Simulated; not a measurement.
# LiGaO2 (Pna2_1): the volume at zero pressure, part 4 of 4

Aim: the volume at which the pressure of LiGaO2 (Pna2_1) vanishes.

DFT r²SCAN, scalar-relativistic, plane waves, PAW. The steps go on from the part before.

## Step 5: Next volume, run 4

The input, input.yaml:

```yaml
crystal:
  lattice:
    - [5.3865335875, 0.0, 0.0]
    - [0.0, 6.3559983872, 0.0]
    - [0.0, 0.0, 5.0101958425]
  atoms:
    - { symbol: Li, position: [0.4176088152, 0.1245076263, 0.5000091264] }
    - { symbol: Li, position: [0.5823911848, 0.8754923737, 9.1264e-06] }
    - { symbol: Li, position: [0.0823911848, 0.6245076263, 9.1264e-06] }
    - { symbol: Li, position: [0.9176088152, 0.3754923737, 0.5000091264] }
    - { symbol: Ga, position: [0.081824927, 0.1261379389, 0.0044867051] }
    - { symbol: Ga, position: [0.918175073, 0.8738620611, 0.5044867051] }
    - { symbol: Ga, position: [0.418175073, 0.6261379389, 0.5044867051] }
    - { symbol: Ga, position: [0.581824927, 0.3738620611, 0.0044867051] }
    - { symbol: O, position: [0.0687019784, 0.1122618295, 0.3726927182] }
    - { symbol: O, position: [0.9312980216, 0.8877381705, 0.8726927182] }
    - { symbol: O, position: [0.4312980216, 0.6122618295, 0.8726927182] }
    - { symbol: O, position: [0.5687019784, 0.3877381705, 0.3726927182] }
    - { symbol: O, position: [0.4074302199, 0.1386693968, 0.8960114503] }
    - { symbol: O, position: [0.5925697801, 0.8613306032, 0.3960114503] }
    - { symbol: O, position: [0.0925697801, 0.6386693968, 0.3960114503] }
    - { symbol: O, position: [0.9074302199, 0.3613306032, 0.8960114503] }
basis:
  ecutwfc: 500
  ecutrho_ratio: 4
kpoints:
  mp_grid: { grid: [4, 4, 4] }
hamiltonian:
  xc: r2scan
scf:
  occupations: { method: gaussian, width: 0.05 }
output:
  forces: true
  stress: true
  eigenvalues: true
relax:
  f_tol: 0.01
  max_steps: 40
  cell: { stress_tol: 0.1, fix: [volume] }
```

Launch:

```bash
> dft run input.yaml --threads 4 --pin off --max-ram 10240MiB --backend cpu --events-out ev --progress --plain --runs-dir out
```

What it wrote:

```text
Warning: RAYON_NUM_THREADS=4 ignored (pool sized by the plan → 4); use --threads N
Engine: dft, x86_64-unknown-linux-gnu
Pseudopotentials: kind: paw
Pseudopotential: Li, paw, valence charge 3, recommended cutoff 500 eV (meta_gga), Li.paw
Pseudopotential: Ga, paw, valence charge 13, recommended cutoff 500 eV (meta_gga), Ga.paw
Pseudopotential: O, paw, valence charge 6, recommended cutoff 500 eV (meta_gga), O.paw
Functional definition: r2SCAN
  parameter k0 = 0.174
  parameter k1 = 0.065
  parameter a1 = 4.9479
  exchange = r2scan_x(k0 = k0, k1 = k1, a1 = a1)
  correlation = r2scan_c
Crystal: 16 atoms, lattice volume = 171.533 Å³
Basis set: ecut = 500 eV, 4371 PW (Γ), exchange–correlation on 160×192×160 points (64 copies of the dense FFT grid, shifted against one another)
Bands: 72, of which v1, the nominal top of the filled ones, is band 56 counted from 1 (55 counted from 0)
Symmetry: 4 space group operations
Space group: Pna21 (ITA 33), of the structure as read, at distance tolerance 5.6e-5 Å
k-points: 27 of 64 (time reversal used)
Non-local potential: Li, projectors of the file, l = 0: 3, l = 1: 2, l = 2: 1
Non-local potential: Ga, projectors of the file, l = 0: 2, l = 1: 2, l = 2: 3, l = 3: 1
Non-local potential: O, projectors of the file, l = 0: 2, l = 1: 2, l = 2: 1
PAW form: soft (Blöchl's): semilocal exchange-correlation on the pseudo side does not see the compensation charge
PAW frozen core: Ga, regenerated for the run's functional (the file was generated under x = pbe(κ = 0.804, μ = 0.2195149727645171), c = pbe(β = 0.06672455060314922))
PAW frozen core: O, regenerated for the run's functional (the file was generated under x = pbe(κ = 0.804, μ = 0.2195149727645171), c = pbe(β = 0.06672455060314922))
PAW one-centre angular grid: Li, 302 points (default); XC on 327 of its mesh's 2665 points in the sphere
PAW one-centre angular grid: Ga, 590 points (default); XC on 160 Gauss nodes
PAW one-centre angular grid: O, 302 points (default); XC on 160 Gauss nodes
Initial density: superposition of atomic densities (neutral atoms: chi_scale 0, normalization atom), corrected by the library's trained network
Initial wavefunctions: pseudopotential atomic-orbital guess
Functional: x = r2scan, c = r2scan; τ floored in thin density (d = 2e-4 eV/Å³)
SCF iter   1: F=—  HF=-20544.659829 eV  |F-HF|=—  |Δ(HF+E_count)|=         —  Δρ=1.08e-2  dr2=9.55e-2  dr2_τ=5.28e-1  ethr=1.77e-3  ⟨swp⟩=5.4  Hψ=7917  notcnv=0  defer=100
preconditioner: auto → Resta (q_TF=auto, 2.541 Å⁻¹)  ε∞=3.4  [insulator: Δε(μ)=4.073 eV  Ē_g=18.479 eV  σ=0.050 eV  W_gap=1.00  n_scr=44 (ndim 8)  ℏωp=28.9 eV  f_vac=0.042  D(μ)=0.00/eV (n_scr^D=0)  ε∞_Penn≈3.4]
SCF iter   2: F=—  HF=-20544.940033 eV  |F-HF|=—  |Δ(HF+E_count)|=   2.80e-1  Δρ=5.16e-3  dr2=2.51e-2  dr2_τ=1.23e-3  ethr=8.53e-5  ⟨swp⟩=2.9  Hψ=3895  notcnv=0  defer=254
SCF iter   3: F=—  HF=-20544.940205 eV  |F-HF|=—  |Δ(HF+E_count)|=   1.72e-4  Δρ=2.82e-3  dr2=4.84e-3  dr2_τ=4.59e-4  ethr=2.24e-5  ⟨swp⟩=3.0  Hψ=3247  notcnv=0  defer=254
SCF iter   4: F=—  HF=-20544.939988 eV  |F-HF|=—  |Δ(HF+E_count)|=   2.18e-4  Δρ=4.19e-4  dr2=3.14e-4  dr2_τ=8.83e-5  ethr=4.33e-6  ⟨swp⟩=3.0  Hψ=3662  notcnv=0  defer=254
SCF iter   5: F=—  HF=-20544.939988 eV  |F-HF|=—  |Δ(HF+E_count)|=   5.78e-7  Δρ=1.48e-4  dr2=1.60e-5  dr2_τ=2.77e-6  ethr=2.81e-7  ⟨swp⟩=2.1  Hψ=3046  notcnv=0  defer=254
SCF iter   6: F=—  HF=-20544.939995 eV  |F-HF|=—  |Δ(HF+E_count)|=   6.91e-6  Δρ=3.96e-5  dr2=3.02e-6  dr2_τ=1.54e-7  ethr=1.42e-8  ⟨swp⟩=3.0  Hψ=3202  notcnv=0  defer=254
SCF iter   7: F=—  HF=-20544.939995 eV  |F-HF|=—  |Δ(HF+E_count)|=   2.25e-7  Δρ=1.07e-5  dr2=1.81e-7  dr2_τ=1.83e-8  ethr=2.70e-9  ⟨swp⟩=2.0  Hψ=2809  notcnv=0  defer=254
SCF iter   8: F=-20544.939995 eV  HF=-20544.939995 eV  |F-HF|=1.08e-8  |Δ(HF+E_count)|=   1.54e-8  Δρ=4.05e-6  dr2=2.36e-8  dr2_τ=3.31e-9  ethr=8.93e-11  ⟨swp⟩=11.2  Hψ=8345  notcnv=0
SCF 1 converged in 8 iterations: F = -20544.939995 eV  dr2 = 2.36e-8
relax step   1: F+E_penalty+E_count = -20544.93999497 eV  Δ(F+E_penalty+E_count) = +0.000e0 eV  max|allowed force component| = 1.242e-1 eV/Å  Δτ_max = 0.0000 Å  P = +0.926 GPa  Ω = 171.533 Å³  fix = [volume]  reactions: volume +0.926 GPa  (8 SCF iters, dr2 threshold 1.00e-7 eV, accepted)
Basis set: ecut = 500 eV, 4363 PW (Γ), exchange–correlation on 160×192×160 points (64 copies of the dense FFT grid, shifted against one another)
Initial density: handed on by an earlier stage of this run
Initial wavefunctions: those handed on with the density
iter 1 solved again at ethr=1.03e-6 eV; its pass at ethr=3.10e-3 eV (dr2=1.15e-3 eV) is discarded
SCF iter   1: F=—  HF=-20544.946195 eV  |F-HF|=—  |Δ(HF+E_count)|=         —  Δρ=1.27e-3  dr2=1.17e-3  dr2_τ=1.14e-2  ethr=1.03e-6  ⟨swp⟩=2.0  Hψ=6342  notcnv=0
preconditioner: auto → Resta (q_TF=auto, 2.541 Å⁻¹)  ε∞=3.5  [insulator: Δε(μ)=3.997 eV  Ē_g=18.307 eV  σ=0.050 eV  W_gap=1.00  n_scr=44 (ndim 8)  ℏωp=28.9 eV  f_vac=0.046  D(μ)=0.00/eV (n_scr^D=0)  ε∞_Penn≈3.5]
SCF iter   2: F=—  HF=-20544.946044 eV  |F-HF|=—  |Δ(HF+E_count)|=   1.51e-4  Δρ=5.78e-4  dr2=2.55e-4  dr2_τ=1.35e-5  ethr=1.03e-6  ⟨swp⟩=2.0  Hψ=3396  notcnv=0
SCF iter   3: F=—  HF=-20544.946010 eV  |F-HF|=—  |Δ(HF+E_count)|=   3.42e-5  Δρ=1.11e-4  dr2=1.72e-5  dr2_τ=2.48e-6  ethr=2.28e-7  ⟨swp⟩=2.0  Hψ=3054  notcnv=0
SCF iter   4: F=—  HF=-20544.946016 eV  |F-HF|=—  |Δ(HF+E_count)|=   6.45e-6  Δρ=3.93e-5  dr2=2.20e-6  dr2_τ=9.28e-8  ethr=1.54e-8  ⟨swp⟩=2.0  Hψ=3132  notcnv=0
SCF iter   5: F=-20544.946016 eV  HF=-20544.946016 eV  |F-HF|=6.42e-7  |Δ(HF+E_count)|=   1.01e-7  Δρ=1.82e-5  dr2=5.46e-7  dr2_τ=4.55e-8  ethr=8.61e-10  ⟨swp⟩=7.7  Hψ=8816  notcnv=0
SCF 2 converged in 5 iterations: F = -20544.946016 eV  dr2 = 5.46e-7
relax step   2: F+E_penalty+E_count = -20544.94601582 eV  Δ(F+E_penalty+E_count) = -6.021e-3 eV  max|allowed force component| = 6.908e-2 eV/Å  Δτ_max = 0.0061 Å  P = +0.501 GPa  Ω = 171.533 Å³  energy of the carried Pulay correction = +1.715e-15 eV  fix = [volume]  reactions: volume +0.501 GPa  (5 SCF iters, dr2 threshold 9.64e-7 eV, accepted)
iter 1 solved again at ethr=1.19e-6 eV; its pass at ethr=3.10e-3 eV (dr2=1.33e-3 eV) is discarded
SCF iter   1: F=—  HF=-20544.948905 eV  |F-HF|=—  |Δ(HF+E_count)|=         —  Δρ=1.28e-3  dr2=1.36e-3  dr2_τ=1.55e-2  ethr=1.19e-6  ⟨swp⟩=2.1  Hψ=6525  notcnv=0
preconditioner: auto → Resta (q_TF=auto, 2.541 Å⁻¹)  ε∞=3.5  [insulator: Δε(μ)=3.969 eV  Ē_g=18.288 eV  σ=0.050 eV  W_gap=1.00  n_scr=44 (ndim 8)  ℏωp=28.9 eV  f_vac=0.046  D(μ)=0.00/eV (n_scr^D=0)  ε∞_Penn≈3.5]
SCF iter   2: F=—  HF=-20544.948643 eV  |F-HF|=—  |Δ(HF+E_count)|=   2.61e-4  Δρ=5.67e-4  dr2=3.02e-4  dr2_τ=1.72e-5  ethr=1.19e-6  ⟨swp⟩=2.0  Hψ=3732  notcnv=0
SCF iter   3: F=—  HF=-20544.948607 eV  |F-HF|=—  |Δ(HF+E_count)|=   3.66e-5  Δρ=1.26e-4  dr2=2.57e-5  dr2_τ=2.96e-6  ethr=2.69e-7  ⟨swp⟩=2.1  Hψ=3089  notcnv=0
SCF iter   4: F=—  HF=-20544.948598 eV  |F-HF|=—  |Δ(HF+E_count)|=   8.37e-6  Δρ=4.40e-5  dr2=2.74e-6  dr2_τ=1.10e-7  ethr=2.29e-8  ⟨swp⟩=2.0  Hψ=3132  notcnv=0
SCF iter   5: F=—  HF=-20544.948598 eV  |F-HF|=—  |Δ(HF+E_count)|=   2.14e-7  Δρ=2.12e-5  dr2=7.14e-7  dr2_τ=5.02e-8  ethr=2.44e-9  ⟨swp⟩=2.0  Hψ=3150  notcnv=0
SCF iter   6: F=-20544.948598 eV  HF=-20544.948598 eV  |F-HF|=1.67e-8  |Δ(HF+E_count)|=   1.89e-7  Δρ=5.68e-6  dr2=3.60e-8  dr2_τ=4.61e-9  ethr=2.66e-10  ⟨swp⟩=6.7  Hψ=8385  notcnv=0
SCF 3 converged in 6 iterations: F = -20544.948598 eV  dr2 = 3.60e-8
relax step   3: F+E_penalty+E_count = -20544.94859801 eV  Δ(F+E_penalty+E_count) = -2.582e-3 eV  max|allowed force component| = 4.355e-3 eV/Å  Δτ_max = 0.0068 Å  P = +0.001 GPa  Ω = 171.533 Å³  energy of the carried Pulay correction = -6.725e-17 eV  fix = [volume]  reactions: volume +0.001 GPa  (6 SCF iters, dr2 threshold 2.98e-7 eV, accepted)
Initial wavefunctions: pseudopotential atomic-orbital guess (no wavefunctions were taken with the density)
iter 1 solved again at ethr=1.48e-9 eV; its pass at ethr=3.10e-3 eV (dr2=1.66e-6 eV) is discarded
SCF iter   1: F=—  HF=-20544.948589 eV  |F-HF|=—  |Δ(HF+E_count)|=         —  Δρ=3.52e-5  dr2=7.60e-8  dr2_τ=1.79e-8  ethr=1.48e-9  ⟨swp⟩=3.5  Hψ=13982  notcnv=0
preconditioner: auto → Resta (q_TF=auto, 2.541 Å⁻¹)  ε∞=3.5  [insulator: Δε(μ)=3.974 eV  Ē_g=18.293 eV  σ=0.050 eV  W_gap=1.00  n_scr=44 (ndim 8)  ℏωp=28.9 eV  f_vac=0.045  D(μ)=0.00/eV (n_scr^D=0)  ε∞_Penn≈3.5]
SCF iter   2: F=—  HF=-20544.948595 eV  |F-HF|=—  |Δ(HF+E_count)|=   6.38e-6  Δρ=1.78e-5  dr2=1.96e-8  dr2_τ=2.50e-7  ethr=6.79e-11  ⟨swp⟩=2.0  Hψ=3456  notcnv=0
SCF iter   3: F=—  HF=-20544.948597 eV  |F-HF|=—  |Δ(HF+E_count)|=   1.75e-6  Δρ=2.43e-6  dr2=3.51e-9  dr2_τ=3.39e-9  ethr=1.75e-11  ⟨swp⟩=2.0  Hψ=3456  notcnv=0
SCF iter   4: F=-20544.948597 eV  HF=-20544.948597 eV  |F-HF|=2.86e-9  |Δ(HF+E_count)|=   1.76e-8  Δρ=7.93e-7  dr2=2.35e-10  dr2_τ=4.24e-10  ethr=1.00e-12  ⟨swp⟩=3.6  Hψ=7560  notcnv=0
SCF 4 converged in 4 iterations: F = -20544.948597 eV  dr2 = 2.35e-10
relax step   4: F+E_penalty+E_count = -20544.94859725 eV  Δ(F+E_penalty+E_count) = +7.633e-7 eV  max|allowed force component| = 4.477e-3 eV/Å  Δτ_max = 0.0000 Å  P = +0.000 GPa  Ω = 171.533 Å³  fix = [volume]  reactions: volume +0.000 GPa  stress off target by 3.19e-2 GPa on what of the cell is left free  SCF on the basis re-selected at this cell (its energy is not comparable with the rows above)  (4 SCF iters)
basis re-selected at this cell: Δ(F+E_penalty+E_count) = +7.633e-7 eV, ΔP = -0.001 GPa vs the last step (what re-selecting the basis moved, of the pressure what is left beyond the Pulay correction that the steps carried, after the strain that the cell walked since its last selection, with what the two solves' SCF thresholds leave and, on support functions, any second-order correction that the steps lacked; it is no measure of the basis error at this ecutwfc). This SCF's stress stands 3.19e-2 GPa from its target on what of the cell is left free (relax.cell.stress_tol is 1.00e-1 GPa) and its largest allowed force component is 4.48e-3 eV/Å (relax.f_tol is 1.00e-2 eV/Å): within both
SCF converged after 4 iterations
Free energy (F): -20544.948597 eV
Harris-Foulkes:  -20544.948597 eV  (|F-HF|=2.86e-9)
Internal energy: -20544.948597 eV  (E = F + TS)
E sigma→0 (E₀):  -20544.948597 eV
Fermi energy:    6.384667 eV
--- Per-component energies (eV) ---
  E_band       = -722.328204
  E_kinetic    = 1968.131554
  E_local      = -11791.238732  (includes V_loc(G=0)·N_el)
  E_nonlocal   = 1986.781169
  E_hartree    = 5151.062922
  E_xc         = -877.630065
  E_vxc        = -1143.610792  (∫ρ·V_xc dr)
  E_paw        = -9416.533436  (= ΣΔE_a)
  E_vpaw       = -2115.770486  (= ΣTr[D̂ρ^β])
  E_aug_tail   = 0.007732  (compensation charges beyond the density's cutoff)
  E_vtau       = 71.245285  (kinetic-family band-sum trace: ∫τ·v_τ [+ j·A + Jᵃ·Aᵃ] dr)
  E_ewald      = -7562.661935
  E_core_change = -2.867807  (= ΣΔE_core)
  E_smearing   = -0.000000  (= −TS)
  E_closure    = 0.000000  (closes the sum)
  Σ components = -20544.948597   (vs F -20544.948597, Δ=0.00e0)
--- Forces (eV/Å), atoms counted from 1 ---
  atom   1  Li     0.00068560    -0.00243041     0.00164300
  atom   2  Li    -0.00068560     0.00243041     0.00164300
  atom   3  Li    -0.00068560    -0.00243041     0.00164300
  atom   4  Li     0.00068560     0.00243041     0.00164300
  atom   5  Ga    -0.00447737    -0.00169177     0.00109268
  atom   6  Ga     0.00447737     0.00169177     0.00109268
  atom   7  Ga     0.00447737    -0.00169177     0.00109268
  atom   8  Ga    -0.00447737     0.00169177     0.00109268
  atom   9  O      0.00024003    -0.00132621    -0.00205458
  atom  10  O     -0.00024003     0.00132621    -0.00205458
  atom  11  O     -0.00024003    -0.00132621    -0.00205458
  atom  12  O      0.00024003     0.00132621    -0.00205458
  atom  13  O      0.00284804    -0.00127443    -0.00073666
  atom  14  O     -0.00284804     0.00127443    -0.00073666
  atom  15  O     -0.00284804    -0.00127443    -0.00073666
  atom  16  O      0.00284804     0.00127443    -0.00073666
  max |Σ_I F_I| component: 2.22e-4 eV/Å
--- Stress (GPa, compression-positive) ---
        0.031936       0.000000       0.000000
        0.000000      -0.013670      -0.000000
        0.000000      -0.000000      -0.018080
  P = ⅓ Tr σ = 0.0001 GPa (0.001 kbar)
--- Band table (eV; the first three rows and the last of 27) ---
  k-point 0: bands = ["-38.6983", "-38.6910", "-38.6902", "-38.6832", "-13.9744", "-13.4338", "-13.4219", "-13.1986", "-13.1687", "-13.1156", "-13.1081", "-13.0767", "-8.1352", "-8.1311", "-8.1246", "-8.1243", "-8.1073", "-7.9712", "-7.9626", "-7.9593", "-7.8899", "-7.8891", "-7.8696", "-7.8294", "-7.8283", "-7.8035", "-7.7574", "-7.4069", "-7.3844", "-7.3586", "-7.3327", "-7.3304", "-1.2979", "-0.8262", "-0.1331", "0.7523", "0.8456", "0.9150", "1.2447", "1.5214", "1.7735", "2.2179", "2.3347", "2.9580", "3.0331", "3.1548", "3.2413", "3.3097", "3.3400", "3.4046", "3.8360", "3.8604", "3.8627", "4.2919", "4.3130", "4.3976", "8.3717", "11.7955", "12.2338", "13.2419", "13.5247", "13.8172", "14.1412", "14.2263", "14.2986", "14.8887", "15.4699", "16.4398", "16.6957", "16.8353", "17.0340", "17.8568"]
  k-point 1: bands = ["-38.6971", "-38.6914", "-38.6898", "-38.6843", "-13.8809", "-13.4716", "-13.3707", "-13.1876", "-13.1867", "-13.1331", "-13.1261", "-13.1127", "-8.1323", "-8.1317", "-8.1299", "-8.1237", "-8.0937", "-7.9586", "-7.9530", "-7.9481", "-7.9002", "-7.8815", "-7.8664", "-7.8418", "-7.8402", "-7.8184", "-7.7897", "-7.4569", "-7.4264", "-7.3925", "-7.3643", "-7.3631", "-1.3727", "-0.5835", "-0.4606", "0.6634", "1.0615", "1.1635", "1.1962", "1.9988", "2.0017", "2.1431", "2.4802", "2.6675", "2.8631", "3.2266", "3.2630", "3.4139", "3.5009", "3.6658", "3.7507", "3.7897", "3.9001", "3.9514", "4.2051", "4.2386", "9.1521", "11.4933", "11.9902", "13.0301", "13.3694", "13.6519", "13.9546", "13.9839", "14.6335", "15.0175", "15.3503", "16.3771", "16.4045", "16.4393", "16.7276", "17.2219"]
  k-point 2: bands = ["-38.6942", "-38.6942", "-38.6871", "-38.6871", "-13.6610", "-13.6610", "-13.2333", "-13.2333", "-13.1679", "-13.1679", "-13.1583", "-13.1583", "-8.1319", "-8.1319", "-8.1286", "-8.1286", "-8.0100", "-8.0100", "-7.9347", "-7.9347", "-7.9063", "-7.9063", "-7.8820", "-7.8820", "-7.8532", "-7.8532", "-7.6644", "-7.6644", "-7.4215", "-7.4215", "-7.3789", "-7.3789", "-1.1731", "-1.1731", "0.1438", "0.1438", "1.4349", "1.4349", "1.6781", "1.6781", "2.3823", "2.3823", "2.4517", "2.4517", "2.9277", "2.9277", "3.2414", "3.2414", "3.6262", "3.6262", "3.7881", "3.7881", "4.0268", "4.0268", "4.0611", "4.0611", "10.5479", "10.5479", "12.3343", "12.3343", "13.4073", "13.4073", "13.5184", "13.5184", "15.0088", "15.0088", "15.6532", "15.6532", "16.1731", "16.1731", "16.9113", "16.9113"]
  k-point 26: bands = ["-38.6906", "-38.6906", "-38.6906", "-38.6906", "-13.4338", "-13.4338", "-13.4243", "-13.4243", "-13.1883", "-13.1883", "-13.1757", "-13.1757", "-8.1370", "-8.1370", "-8.0825", "-8.0825", "-7.9662", "-7.9662", "-7.9535", "-7.9535", "-7.8900", "-7.8900", "-7.8676", "-7.8676", "-7.8085", "-7.8085", "-7.7961", "-7.7961", "-7.4795", "-7.4795", "-7.4421", "-7.4421", "-0.5880", "-0.5880", "-0.2767", "-0.2767", "1.6298", "1.6298", "1.9730", "1.9730", "2.4704", "2.4704", "2.7246", "2.7246", "2.9182", "2.9182", "2.9668", "2.9668", "3.3095", "3.3095", "3.6027", "3.6027", "3.8822", "3.8822", "3.8922", "3.8922", "11.8255", "11.8255", "11.9376", "11.9376", "12.8469", "12.8469", "12.9552", "12.9552", "15.0928", "15.0928", "15.3561", "15.3561", "17.0845", "17.0845", "17.1204", "17.1204"]
--- Relaxed structure (3 steps of the walk, 3 accepted, 1 SCFs on fresh bases) ---
  F+E_penalty+E_count = -20544.94859725 eV   max|allowed force component| = 4.477e-3 eV/Å   (the final SCF, on the basis selected at the relaxed cell)
  cell:  # Å, volume = 171.5331 Å³
    - [5.393965648739276, 6.534844903601296e-34, 7.528047330629636e-19]
    - [7.710982024558289e-34, 6.350667428553289, 7.710982024558289e-34]
    - [7.002089716026268e-19, 6.078278773455346e-34, 5.007492485432402]
  atoms:
    - { symbol: Li, position: [0.4178703680241023, 0.12442299740368203, 0.4999981845822706] }
    - { symbol: Li, position: [0.5821296319758976, 0.8755770025963178, -1.815417729385567e-6] }
    - { symbol: Li, position: [0.08212963197589772, 0.624422997403682, -1.815417729385578e-6] }
    - { symbol: Li, position: [0.9178703680241023, 0.3755770025963179, 0.4999981845822706] }
    - { symbol: Ga, position: [0.08284874164697005, 0.12610937769285752, 0.0043060197727641195] }
    - { symbol: Ga, position: [0.9171512583530299, 0.8738906223071423, 0.5043060197727641] }
    - { symbol: Ga, position: [0.41715125835302996, 0.6261093776928575, 0.5043060197727641] }
    - { symbol: Ga, position: [0.58284874164697, 0.3738906223071424, 0.0043060197727641195] }
    - { symbol: O, position: [0.06989616383708752, 0.11328631512306926, 0.3741807300726366] }
    - { symbol: O, position: [0.9301038361629125, 0.8867136848769306, 0.8741807300726366] }
    - { symbol: O, position: [0.4301038361629125, 0.6132863151230692, 0.8741807300726366] }
    - { symbol: O, position: [0.5698961638370875, 0.3867136848769307, 0.3741807300726366] }
    - { symbol: O, position: [0.4089075437217222, 0.137469598933762, 0.8947150655723284] }
    - { symbol: O, position: [0.5910924562782779, 0.8625304010662379, 0.39471506557232855] }
    - { symbol: O, position: [0.09109245627827783, 0.6374695989337618, 0.39471506557232855] }
    - { symbol: O, position: [0.908907543721722, 0.36253040106623796, 0.8947150655723284] }
```

Run time: 2.3 min. Hardware: 4 threads of Intel Xeon at 2.50GHz (Skylake/Cascade Lake), shared host; peak memory 1.1 GiB.

The steps of the relaxation:

```
step  energy from step 1 (meV/atom)  largest force component (eV/Å)  pressure (GPa)  volume (Å³/atom)
   1                            0.0                           0.124            0.93            10.721
   2                           -0.4                           0.069            0.50            10.721
   3                           -0.5                           0.004            0.00            10.721
   4                           -0.5                           0.004            0.00            10.721
```

Step 1 is the start. Step 4 repeats the geometry before it on a plane-wave basis chosen anew for the final cell, which leaves the energy as it was.

Read off: volume 10.721 Å³/atom, pressure 0.00 GPa, mesh gap 3.97 eV.

## Step 6: The runs together

```
run  functional  volume (Å³/atom)  pressure (GPa)  energy from the first of its functional (meV/atom)  k mesh
  1         PBE            11.173            0.00                                                 0.0   4×4×4
  2      r2SCAN            11.173           -3.56                                                 0.0   4×4×4
  3      r2SCAN            10.908           -1.57                                                -4.3   4×4×4
  4      r2SCAN            10.721            0.00                                                -5.2   4×4×4
```

The functional changes along the chain: a cheaper one finds the volume first.

## Step 7: What came out

The summary covers parts 1 to 4. Changes of volume or cell count from the first structure of part 1.

```
         quantity                                                                      value
           volume                                                             10.721 Å³/atom
         pressure                                                                   0.00 GPa
conventional cell  a = 5.394 Å, b = 6.351 Å, c = 5.007 Å, α = 90.00°, β = 90.00°, γ = 90.00°
  gap on the mesh                                                                    3.97 eV
```

The volume went from 10.75 to 10.72 Å³/atom (-0.2 %), where 0.00 GPa is left.

The gaps are Kohn-Sham values of a semilocal functional, not quasiparticle or optical gaps. Such gaps usually fall short of the measured ones.
